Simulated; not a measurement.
## Ti3AlN: zone-centre modes under pressure

Ti3AlN, Pm-3m, a = 4.131 Å. The structure is a Materials Project entry; whether it is the stable form wasn't checked. The program: PBE, PAW, 420 eV, Γ-centred 10×10×10 mesh on 5 atoms, Fermi-Dirac smearing 0.15 eV; no spin polarisation. Cell and atoms are relaxed at each pressure with the symmetry kept; optical modes at Γ by linear response, in cm⁻¹, matched by rank (the highest 3 distinct ones).

| P (GPa) | V (Å³/atom) | ω1 | ω2 | ω3 |
| --- | --- | --- | --- | --- |
| 0 | 14.098 | 252.2 | 267.0 | 627.1 |
| 5 | 13.688 | 261.0 | 278.4 | 661.6 |
| 15 | 13.017 | ? | ? | ? |

Problem. Get each mode's Grüneisen parameter γ = −d ln ω/d ln V from the other rows and predict the missing frequencies.

Solution. ln(V/V0) = 0.0000, -0.0295, -0.0798; a line through ln(ω/ω0) of the 2 known rows gives ω1: γ = 1.163, predicted 276.7, computed 276.2; ω2: γ = 1.417, predicted 299.0, computed 299.6; ω3: γ = 1.815, predicted 724.8, computed 721.4. The worst miss is 0.5 %, or 4 % of the shift under pressure, so a constant γ serves at that level. In a metal these frequencies hang on the mesh and smearing.

Cost: 3 runs of about 5.3 core-minutes in all, on Intel Xeon 6975P-C (Granite Rapids) (shared hosts).